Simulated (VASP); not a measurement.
## HoS: equation of state with PBE

HoS:

```
Ho S
1.0
     0.00000    2.73250    2.73250
     2.73250    0.00000    2.73250
     2.73250    2.73250    0.00000
Ho S
1 1
Direct
  0.00000 0.00000 0.00000
  0.50000 0.50000 0.50000
```

```yaml
Program: VASP 6.6.1
Task: equation of state
Functional: PBE
Potentials_or_basis: VASP PAW PBE potentials, release 64 (Ho, S)
Cutoff: 520 eV
k_mesh: 8 × 8 × 8
Occupations: fermi-dirac, width 0.05 eV
Spin: collinear spin, ferromagnetic start
Starting_moments: "[4.0, 0.0] μB"
Further_INCAR_settings: ALGO = Normal; EDIFF = 1e-07; NBANDS = 24
```

* Equilibrium volume: 21.78 Å³/atom (rough: see the caveat)
* Bulk modulus: 71 GPa (rough)

Energy against volume, from the lowest point:
| volume (Å³/atom) | energy (meV/atom) |
| --- | --- |
| 19.178 | 85.76 |
| 19.586 | 58.59 |
| 19.994 | 37.27 |
| 20.402 | 21.24 |
| 20.810 | 10.02 |
| 21.218 | 3.07 |
| 21.627 | 0.00 |

All runs of the series together: 14 min on 1 thread of Intel(R) Xeon(R) Platinum 8488C (Sapphire Rapids) (shared host).

Caveat: the magnetic or orbital state may not be the lowest; the minimum lies near or beyond the end of the volumes run; without U or exact exchange the f levels are misplaced, which can shift volumes. The state reached can hang on the start; a lower one may exist.
